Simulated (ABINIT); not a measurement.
## BAs in ABINIT: convergence with k mesh

Input of the first run (k mesh 1 × 1 × 1); the others differ in this setting and in those tied to it:

File run.abi:

```
# Pseudopotentials
pp_dirpath "./"
pseudos "As.upf, B.upf"

# Structure
acell 3*1.0
rprim
     0.0000000000     4.5136108487     4.5136108487
     4.5136108487     0.0000000000     4.5136108487
     4.5136108487     4.5136108487     0.0000000000
ntypat 2
znucl 33 5
natom 2
typat 1 2
xcart
     3.5380444455     3.5381328200     3.5808606965
    -0.0886730625    -0.0275776210    -0.0452740175 Angstrom
chkprim 0
chksymtnons 0
tolsym 1.0e-6

# Plane-wave basis
ecut 52.0

# k points
kptopt 1
ngkpt 1 1 1
nshiftk 1
shiftk 0.0 0.0 0.0

# Exchange and correlation
ixc 11

# Bands and occupations
nband 17
occopt 3
tsmear 0.05 eV

# SCF cycle
nstep 100
tolvrs 1.0e-10

# Output
iomode 3
prtwf 0
prtden 0
prteig 0
prtebands 0
enunit 2
```

Potentials or basis: PseudoDojo NC SR PBE v0.4 stringent.

Run with:

```sh
$ abinit run.abi > log 2>&1
```

The cell isn't the ideal one: atoms moved at random, drawn with an rms of 0.05 Å.

Hardware: 1 thread of Arm Neoverse V2 (shared host).

Problem. The values tried are 1 × 1 × 1, 2 × 2 × 2, 3 × 3 × 3, 4 × 4 × 4, 5 × 5 × 5, 6 × 6 × 6, 8 × 8 × 8, loosest first. From which on does the pressure stay within 0.1 GPa of the tightest run that finished?

Solution. From 6 × 6 × 6 on.

| k mesh | energy less the tightest run, at zero smearing (meV/atom) | pressure (GPa) | largest force (eV/Å) | gap on the mesh (eV) | SCF cycles | CPU time (s) | peak memory (GiB) |
| --- | --- | --- | --- | --- | --- | --- | --- |
| 1 × 1 × 1 | 11254.14 | 106.33 | 2.491 | 1.998 | 15 | 2.9 | 0.07 |
| 2 × 2 × 2 | 1448.92 | 14.79 | 1.415 | 0.681 | 12 | 9.5 | 0.08 |
| 3 × 3 × 3 | 319.15 | 5.23 | 1.121 | 0.735 | 11 | 25 | 0.09 |
| 4 × 4 × 4 | 88.40 | 3.47 | 1.040 | 0.801 | 11 | 56 | 0.1 |
| 5 × 5 × 5 | 26.95 | 3.03 | 1.012 | 0.662 | 11 | 110 | 0.13 |
| 6 × 6 × 6 | 8.31 | 2.91 | 1.002 | 0.769 | 11 | 180 | 0.17 |
| 8 × 8 × 8 | 0.00 | 2.87 | 0.997 | 0.683 | 11 | 430 | 0.3 |

Not settled before the last step: the energy (to 1 meV/atom), the largest force (to 0.005 eV/Å), the gap on the mesh (to 0.01 eV). Meshes of other sizes hit other points, so gaps and Fermi surfaces needn't settle smoothly. The tightest run that finished is the yardstick and may itself not be fully converged.
